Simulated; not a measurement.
**Several inputs for SeO2**

Cell: a Materials Project structure (computed, not necessarily an observed phase), atoms as given.

Space group Pbam (No. 55); a = 8.6763, b = 8.7726, c = 5.2078 Å.

| site | Wyckoff | site symmetry | x | y | z |
| --- | --- | --- | --- | --- | --- |
| Se1 | 4g | ..m | 0.7812 | 0.8644 | 0.0000 |
| Se3 | 4h | ..m | 0.8773 | 0.2133 | 0.5000 |
| O9 | 4h | ..m | 0.0651 | 0.1829 | 0.5000 |
| O10 | 4g | ..m | 0.6791 | 0.5477 | 0.0000 |
| O11 | 8i | 1 | 0.8699 | 0.3605 | 0.2498 |

One atom of each set is listed.

Reference run. Method: Kohn–Sham DFT, PBE, plane waves and PAW, scalar-relativistic, 420 eV cutoff, Γ-centred 3×2×4 k-points, Fermi–Dirac smearing 0.02 eV.

It gives V_zz (10²¹ V/m²) Se1 -35.4 (η 0.21), O11 14.55 (η 0.90), among others. Each of these runs changes the input as listed (caps on SCF iterations aside):

A. kpoints.mp_grid.grid: [3, 2, 4] → [1, 1, 1]; hamiltonian.pseudopotentials: {kind: paw} → {kind: paw, source: jth}; basis.ecutrho_ratio: not typed → 8
B. scf.convergence.dr2_threshold: not typed → 1e-08; kpoints.mp_grid.grid: [3, 2, 4] → [4, 2, 5]; scf.occupations.width: 0.02 → 0.01

Task: How does each run end, and how far do the gradients move?

Result: 

```csv
run,Se1 V_zz (η),O11 V_zz (η),"largest change of a gradient tensor, all atoms",note
A,-36.6 (0.05),-15.81 (0.74),6.05,converged; another set of PAW files; cutoff taken 1380 eV; mesh coarser than the reference's; on O11 the largest value lies along another axis
B,-35.4 (0.21),14.55 (0.90),0.01,converged
```

Run A moves them most, on Se3 (V_zz from -35.0 to -36.1); against its own size the tensor moves most on O11 among sites above 0.3 (by 4.72, V_zz from 14.55 to -15.81).

Run A changes kpoints.mp_grid.grid, hamiltonian.pseudopotentials, basis.ecutrho_ratio together, so the table can't tell their shares apart.

On the reference run: The largest force is 0.3 eV/Å, so the atoms aren't at the calculated equilibrium and relaxing them would move these values.

Timing: 3 timed runs behind this (inputs of 24 atoms) took 31 to 95 s of wall time each, on one thread of Arm Neoverse V2. Launch command: `dft run input.yaml --threads 1 --pin off --max-ram 3072MiB --backend cpu --events-out ev --progress --plain --runs-dir out`. The hosts were shared, and the program was a development build.
